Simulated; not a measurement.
# RhO$_{2}$ in the program, settings compared

The input file (plane waves):

```yaml
crystal:
  lattice:
    - [4.465712, 0.0, 0.0]
    - [0.0, 4.465712, 0.0]
    - [0.0, 0.0, 3.07397]
  atoms:
    - { symbol: O, position: [0.307, 0.307, 0.0] }
    - { symbol: O, position: [0.193, 0.807, 0.5] }
    - { symbol: O, position: [0.693, 0.693, 0.0] }
    - { symbol: O, position: [0.807, 0.193, 0.5] }
    - { symbol: Rh, position: [0.0, 0.0, 0.0] }
    - { symbol: Rh, position: [0.5, 0.5, 0.5] }
  symmetry: { tolerance: 0.0003 }
kpoints:
  mp_grid: { grid: [4, 4, 6], shift: [0, 0, 0] }
magnetization:
  spin_polarized: false
scf:
  occupations: { method: fermi_dirac }
hamiltonian:
  pseudopotentials: { kind: paw }
  xc: pbe
basis:
  ecutwfc: 420
output:
  forces: true
  stress: true
  eigenvalues: true
  write_density: true
  write_potential: true
  elf: true
  volumetric_format: npy
```

The command:

```bash
dft run input.yaml --threads 1 --pin off --max-ram 2560MiB --backend cpu --events-out ev --progress --plain --runs-dir out
```

Origin of the cell: a database entry, scaled a little.

The smearing width isn't typed, so it takes its default of 0.1 eV.

Output of this run (shortened):

```
Pseudopotentials: kind: paw
Pseudopotential: O, paw, valence charge 6, recommended cutoff 420 eV (normal), O.paw
Pseudopotential: Rh, paw, valence charge 17, recommended cutoff 420 eV (normal), Rh.paw
Functional definition: PBE
  exchange = pbe_x(kappa = kappa, mu = beta*pi^2/3)
  correlation = pbe_c(beta = beta)
Crystal: 6 atoms, lattice volume = 61.303 Å³
Basis set: ecut = 420 eV, 1203 PW (Γ), exchange–correlation on 60×60×48 points (8 copies of the dense FFT grid, shifted against one another)
Bands: 35, of which v1, the nominal top of the filled ones, is band 29 counted from 1 (28 counted from 0)
Symmetry: 16 space group operations
Space group: P42/mnm (ITA 136), of the structure as read, at distance tolerance 1.2e-3 Å
k-points: 24 of 96
[… 4 lines left out …]
Initial density: superposition of atomic densities (neutral atoms: chi_scale 0, normalization atom), corrected by the library's trained network
Functional: x = pbe(κ = 0.804, μ = 0.219515), c = pbe(β = 0.066725)
SCF iter   1: F=—  HF=-15070.425071 eV  Δρ=3.09e-3  dr2=1.48e-3
SCF iter   2: F=—  HF=-15070.427503 eV  Δρ=1.12e-3  dr2=3.83e-4
SCF iter   3: F=—  HF=-15070.427407 eV  Δρ=3.87e-4  dr2=6.92e-5
SCF iter   4: F=—  HF=-15070.427383 eV  Δρ=2.00e-4  dr2=1.80e-5
SCF iter   5: F=—  HF=-15070.427382 eV  Δρ=7.50e-5  dr2=2.33e-6
SCF iter   6: F=-15070.427382 eV  HF=-15070.427382 eV  Δρ=1.17e-5  dr2=4.66e-8
SCF 1 converged in 6 iterations: F = -15070.427382 eV  dr2 = 4.66e-8
SCF converged after 6 iterations
Free energy (F): -15070.427382 eV
Harris-Foulkes:  -15070.427382 eV  (|F-HF|=2.82e-8)
Internal energy: -15070.308161 eV  (E = F + TS)
E sigma→0 (E₀):  -15070.367771 eV
Entropy (-TS):   -0.119221 eV (-19.870 meV/atom)
Fermi energy:    13.067149 eV
--- Per-component energies (eV) ---
  E_band       = -429.317760
  E_kinetic    = 1840.933145
  E_local      = -5433.644548  (includes V_loc(G=0)·N_el)
  E_nonlocal   = 897.755285
  E_hartree    = 1936.745602
  E_xc         = -734.901476
  E_vxc        = -928.599171  (∫ρ·V_xc dr)
  E_paw        = -7802.728660  (= ΣΔE_a)
  E_vpaw       = -679.264753  (= ΣTr[D̂ρ^β])
  E_aug_tail   = 0.011645  (compensation charges beyond the density's cutoff)
  E_ewald      = -5774.479154
  E_smearing   = -0.119221  (= −TS)
  Σ components = -15070.427382   (vs F -15070.427382, Δ=0.00e0)
--- Forces (eV/Å), atoms counted from 1 ---
  atom   1  O     -0.074738    -0.074738     0.000000
  atom   2  O      0.074738    -0.074738     0.000000
  atom   3  O      0.074738     0.074738     0.000000
  atom   4  O     -0.074738     0.074738     0.000000
  atom   5  Rh     0.000000    -0.000000     0.000000
  atom   6  Rh     0.000000     0.000000     0.000000
  max |Σ_I F_I| component: 2.78e-17 eV/Å
--- Stress (GPa, compression-positive) ---
        9.682480       0.000000       0.000000
        0.000000       9.682480       0.000000
        0.000000       0.000000      12.138229
  P = ⅓ Tr σ = 10.5011 GPa (105.011 kbar)
```

The same input was run again with these changes:

1. `hamiltonian.xc` pbe → lda; `scf.algorithm` default → direct_min; `kpoints.mp_grid.grid` [4, 4, 6] → [1, 1, 2]
2. `basis.ecutwfc` 420 → "800 eV"
3. `kpoints.mp_grid.grid` [4, 4, 6] → [3, 3, 4]; `scf.occupations.method` fermi_dirac → gaussian; `scf.occupations.width` default → 0.2; `scf.convergence.dr2_threshold` default → 1.0e-05
4. `ecutwfc` default → 400; `scf.max_iter` default → 60

```tsv
run	end	SCF iterations	P (GPa)	max force component (eV/Å)	moment (μB)	ΔE(σ→0) (meV/atom)
base	converged	6	10.50	0.075	–	0
1	converged	6	-6.80	0.630	–	–
2	converged	7	10.48	0.075	–	-6.28
3	converged	6	10.27	0.086	–	-1.44
4	input refused	0	–	–	–	–
```

Energies are compared only where functional, datasets, charge and starting cell are the same.

Not properties of the system: run 1 (too coarse or loose: `kpoints.mp_grid.grid` = [1, 1, 2]), run 3 (too coarse or loose: `kpoints.mp_grid.grid` = [3, 3, 4], `scf.occupations.width` = 0.2, `scf.convergence.dr2_threshold` = 1.0e-05).

Caveats of the base run: no moments, though an odd count or open d shells may carry them; the k mesh is coarse if the cell is a metal.

Run 3: the SCF threshold is loose for forces; wide smearing.

The base run took 1 s on 1 thread of AMD EPYC 9R45 96-Core Processor (Zen 5), with other jobs on the host, peak memory 0.41 GiB, from the program's own first density.
